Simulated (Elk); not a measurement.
**NbRh under changes of volume**

One of the cells (15.249 Å³/atom); the others are scaled copies at fixed shape and fractional positions:

```
Rh Nb
1.0
     4.51000    0.00000    0.00000
     0.00000    2.81300    0.00000
     0.00000    0.00000    4.80800
Rh Nb
2 2
Direct
  0.75000 0.50000 0.32800
  0.25000 0.50000 0.67200
  0.75000 0.00000 0.81800
  0.25000 0.00000 0.18200
```

```yaml
Program: Elk 11.2.3 (patched build)
Functional: PBEsol
Potentials_or_basis: APW+lo converged
rgkmax: 10
k_mesh: 6 × 9 × 6
Occupations: fermi-dirac, width 0.05 eV
Spin: no spin polarisation
```

| volume (Å³/atom) | energy over the lowest point (meV/atom) | largest force (eV/Å) |
| --- | --- | --- |
| 14.334 | 57.00 | 0.727 |
| 14.639 | 26.60 | 0.702 |
| 14.944 | 8.00 | 0.679 |
| 15.249 | 0.00 | 0.657 |
| 15.554 | 1.49 | 0.638 |
| 15.859 | ? | ? |
| 16.164 | 29.25 | 0.604 |

Problem. What does the run at 15.859 Å³/atom give?

Solution. Energy over the lowest point 11.56 meV/atom; largest force 0.620 eV/Å.

Worked out: A Birch-Murnaghan fit of order 3 (a polynomial in V^(-2/3)) to the other rows has its minimum at 15.35 Å³/atom with B0 = V·E''(V) = 242 GPa and B' = 4.4 at fixed shape and positions, which overstates the stiffness. It gives 11.53 meV/atom at 15.859 Å³/atom, against the run's 11.56.

Energies are extrapolated to zero smearing.

Caveats: forces at this basis size can be off by some per cent.

Cost: 7 timed runs behind this (PBEsol equation of state; inputs of 4 atoms) took 6 to 6.4 min of wall time each (median 6.2 min), on 4 threads of Arm Neoverse V1. Launch command: `OMP_NUM_THREADS=4 elk`. The hosts were shared with other jobs.
